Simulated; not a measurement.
## Crystals of one type (P6_3mc): Bulk modulus and equilibrium volume per atom

Results calculated with an electronic-structure code, not measured. Energy against volume at fixed shape and fractional coordinates by the named method, from the given cell, third-order Birch-Murnaghan fit where the minimum lies in the range, no spin or spin-orbit, a sheet repeats along a, b.

Settings of every row: method r2SCAN; periodic directions 3; potentials PAW; wave cutoff 500 eV; smearing width 0 eV.

Limits: cells from prototypes or lists of computed structures, which needn't be the stable phases (all rows); cells and atoms come from relaxations with r2SCAN.

Each row is one crystal in space group P6_3mc (No. 186) with 4 atoms in the cell and the same ratio of atoms; x is the equilibrium volume per atom, y the bulk modulus.

| row | formula | k mesh | equilibrium volume per atom (Å³) | bulk modulus (GPa) |
| --- | --- | --- | --- | --- |
| 1 | PbO | 6x6x4 | 21.443 | 74.3 |
| 2 | SnO | 9x9x2 | 21.711 | 68.1 |
| 3 | MgS | 6x6x4 | 22.683 | 59.9 |
| 4 | MgSe | 6x6x4 | 26.299 | 49.6 |
| 5 | SnSe | 6x6x4 | 34.424 | 38.8 |
| 6 | CdTe | 6x6x4 | 35.287 | 40.1 |
| 7 | SnTe | 6x6x4 | 40.912 | ? |
| 8 | TePb | 6x6x4 | 43.033 | 31.9 |

Question: what bulk modulus should SnTe (row 7) have?

Worked estimate. Within a structure type the bulk modulus often falls roughly as a power of the volume, so take logarithms of both. The shown rows have ln x = 3.065, 3.078, 3.122, 3.270, 3.539, 3.564, 3.762 and ln y = 4.308, 4.221, 4.093, 3.904, 3.658, 3.691, 3.463. The means are 3.343 and 3.905; the sums about them are S_xx = 0.4645 and S_xy = -0.5182, so the exponent is -1.12, and the standard deviation about the line is 6.8 %. Row 7 has ln x = 3.711, so ln y = 3.905 − 1.12 × (3.711 − 3.343) = 3.493 and y = 32.9 GPa.

The calculation gave 32.0 GPa. The line lies 0.9 GPa too high, within two standard deviations. The line sums up these rows, a set chosen because a line describes it; it is no law, within this structure type or beyond it.

Time and hardware: 40 timed runs behind this (r2SCAN single point; inputs of 4 atoms) took 3.3 to 14 s of wall time each (median 8.5 s), on 2 threads of various AMD EPYC and Arm Neoverse processors. Launch command: `dft run input.yaml --threads 2 --pin off --max-ram 2764MiB --backend cpu --events-out ev --progress --plain --runs-dir out`. The hosts were shared, and the program was a development build.
